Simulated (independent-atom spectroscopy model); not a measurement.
**Na₃SbSe₄: calculated X-ray and electron spectroscopy data**

Density 3.986 g/cm³ (from a cell in the Crystallography Open Database); formula mass 507 g/mol; mass fractions Na 13.6 %, Sb 24.0 %, Se 62.3 %.

**Photoelectron survey.** Simulated survey. Each area is atoms × Dirac-Hartree-Slater cross section × dipole angular factor (unpolarised light) × TPP-2M mean free path, with flat transmission and tabulated elemental binding energies, so there are no chemical shifts. The TPP-2M gap parameter is set to 0, which shortens the paths if the solid is an insulator. Listed are full shells bound by more than 14 eV, with kinetic energy above 150 eV and area above 1 % of the strongest (a doublet is listed only if both partners pass the cuts on binding and kinetic energy, and then whole if its stronger partner passes 1 %); Auger lines and the 2s levels of N, O and F are left out, and shallow levels are bands in real solids.

Conditions: photon energy 1253.6 eV, 54.7° between source and analyser.

| binding energy (eV) | assignment | relative intensity |
| --- | --- | --- |
| 30.5 | Na 2p | 6.0 |
| 32.1 | Sb 4d5/2 | 16.5 |
| 33.3 | Sb 4d3/2 | 11.4 |
| 54.6 | Se 3d5/2 | 53.9 |
| 55.5 | Se 3d3/2 | 36.9 |
| 63.5 | Na 2s | 10.9 |
| 95.6 | Sb 4p | 21.7 |
| 153.2 | Sb 4s | 6.1 |
| 160.7 | Se 3p3/2 | 92.0 |
| 166.5 | Se 3p1/2 | 47.3 |
| 229.6 | Se 3s | 39.3 |
| 528.2 | Sb 3d5/2 | 100.0 |
| 537.5 | Sb 3d3/2 | 68.2 |
| 766.4 | Sb 3p3/2 | 37.8 |
| 812.7 | Sb 3p1/2 | 16.6 |
| 940.0 | Sb 3s | 9.4 |
| 1070.8 | Na 1s | 61.3 |

**X-ray optical constants.** Computed refractive index n = 1 − δ + iβ (Henke tables, independent atoms, no near-edge structure). The attenuation length counts photoabsorption alone, and no critical angle is given where β exceeds 0.3 δ.

```tsv
hν (eV)	δ	β	attenuation length (μm)	critical angle (°)
91.84	1.646e-02	2.656e-02	0.0404	–
146	1.031e-02	1.072e-02	0.0630	–
407	2.678e-03	1.156e-03	0.210	–
2810	8.906e-05	1.548e-05	2.27	0.765
5414.7	2.421e-05	2.343e-06	7.78	0.399
5650	2.228e-05	2.006e-06	8.71	0.382
6403.8	1.737e-05	1.266e-06	12.2	0.338
6930.3	1.483e-05	9.455e-07	15.1	0.312
8047.8	1.096e-05	5.425e-07	22.6	0.268
```

The total electron density is 1.04 per Å³.

**Photon attenuation.** Calculated by the mixture rule from the Elam, Ravel and Sieber tables (narrow beam).

| hν (keV) | μ/ρ (cm²/g) | half-value layer (mm) | photo (%) | coherent (%) | incoherent (%) |
| --- | --- | --- | --- | --- | --- |
| 5.54 | 312.9 | 0.00556 | 99.0 | 1.0 | 0.0 |
| 10 | 64.69 | 0.0269 | 97.1 | 2.8 | 0.1 |
| 20 | 35.77 | 0.0486 | 97.6 | 2.2 | 0.3 |
| 20.8 | 32.18 | 0.0540 | 97.4 | 2.3 | 0.3 |
| 30 | 11.89 | 0.146 | 95.4 | 3.7 | 1.0 |
| 50 | 5.140 | 0.338 | 93.8 | 3.8 | 2.4 |
| 122.1 | 0.5231 | 3.32 | 70.0 | 8.0 | 22.0 |
| 356 | 0.1079 | 16.1 | 15.6 | 5.2 | 79.2 |
| 392 | 0.1001 | 17.4 | 13.0 | 4.6 | 82.4 |
| 511 | 0.08366 | 20.8 | 7.8 | 3.3 | 88.9 |

**Core-loss edges.** Calculated core-loss signals from Born partial cross sections, each subshell integrated from its own tabulated edge; fine structure, white lines and giant resonances are missing. Listed are K, p, d and f edges from 35 to 3200 eV; where a pair is split by more than 0.35 of the window only the lower edge is given, and overlap of windows is ignored.

Conditions: 200 keV beam, collection semi-angle 10 mrad, window 50 eV.

```
edge (eV)  assignment  relative intensity  cross section (b)
       55     Se M4,5               100.0              61300
       96     Sb N2,3                 4.8              11800
      161     Se M2,3                 6.9               4260
      528     Sb M4,5                 1.9               4590
      766       Sb M3                0.12                292
     1071        Na K                0.16                132
     1434       Se L3                0.20                124
```
